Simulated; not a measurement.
# Li2O: two-dimensional strain map

Computed with DFT PBE, scalar-relativistic, plane waves, PAW. The runs took a 420 eV cutoff, a Γ-centred 8×8×8 mesh and Gaussian smearing (0.05 eV). No spin polarisation. Energies are free energies at this smearing, counted from the undisturbed cell; pressure is positive in compression.

Reference structure (relaxed at this level):

```yaml
crystal:
  lattice:
    - [0.00000, 2.31285, 2.31285]
    - [2.31285, 0.00000, 2.31285]
    - [2.31285, 2.31285, 0.00000]
  atoms:
    - { symbol: Li, position: [0.25000, 0.25000, 0.25000] }
    - { symbol: Li, position: [0.75000, 0.75000, 0.75000] }
    - { symbol: O, position: [0.00000, 0.00000, 0.00000] }
```

The cell is strained by p along both x and y and by q along z, fractional coordinates fixed. Points are written (p, q).

Energy above the undisturbed cell in meV/atom (a dash: not computed):

```csv
p \ q,-0.030,-0.015,0.000,0.015,0.030
-0.030,18.2,13.2,10.9,11.1,13.8
-0.015,?,4.4,?,3.4,6.5
0.000,4.9,1.2,0.0,1.2,4.5
0.015,6.4,3.2,2.5,3.9,7.6
0.030,12.8,?,9.6,?,15.2
```

**Question.** Fill in the withheld energies.

**Answer.** (-0.015, -0.030): 8.6; (-0.015, 0.000): 2.7; (0.030, -0.015): 10.0; (0.030, 0.015): 11.3.

Cost: 25 of the runs behind this (PBE single point; inputs of 3 atoms) took 0.72 to 1.4 s of wall time each (median 1.1 s), on one thread (processor not recorded). The program was a development build.
